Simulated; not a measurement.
## W: frozen-core PAW against all-electron methods

```
CELL_PARAMETERS angstrom
-1.58516 1.58516 1.58516
1.58516 -1.58516 1.58516
1.58516 1.58516 -1.58516
ATOMIC_POSITIONS crystal
W 0.00000 0.00000 0.00000
```

The cell is the one relaxed in the Materials Project (mp-91), not relaxed further here; entries there can be hypothetical.

Spin–orbit coupling is left out, though it moves levels of the heavy atoms by tenths of an eV or more.

Methods: DFT, r2SCAN, PAW with the program's default frozen-core files, scalar-relativistic; DFT, r2SCAN, all-electron PAW with datasets made for the crystal, scalar-relativistic; DFT, r2SCAN, all-electron LAPW, scalar-relativistic.

For PAW: a Γ-centred 16×16×16 k mesh, Fermi–Dirac smearing of 0.03 eV, cutoff 500 eV, no spin polarisation; the PAW files were made with PBE, and the program remakes their frozen cores for this functional. The crystal-made all-electron datasets (AE datasets) take a cutoff of 460 eV at this cell. LAPW targets a basis error of 1 meV/atom. The runs share mesh, smearing and spin set-up. Plane-wave (PAW) pressures include the program's estimate of the Pulay term.

Stress and pressure are positive in compression.

Levels count from the Fermi level.

```csv
quantity,PAW,AE datasets,LAPW
pressure (GPa),-0.57,-0.53,-0.51
highest filled level at H (eV),-6.008,-6.006,-6.006
lowest empty level at H (eV),5.254,5.256,5.256
highest filled level at N (eV),-3.756,-3.756,-3.756
lowest empty level at N (eV),0.500,0.497,0.497
```

PAW's pressure differs from the LAPW value by -0.06 GPa.

Cost: 3 timed runs behind this took 12 to 17 s of wall time each, on one thread (processor not recorded). The program was a development build.
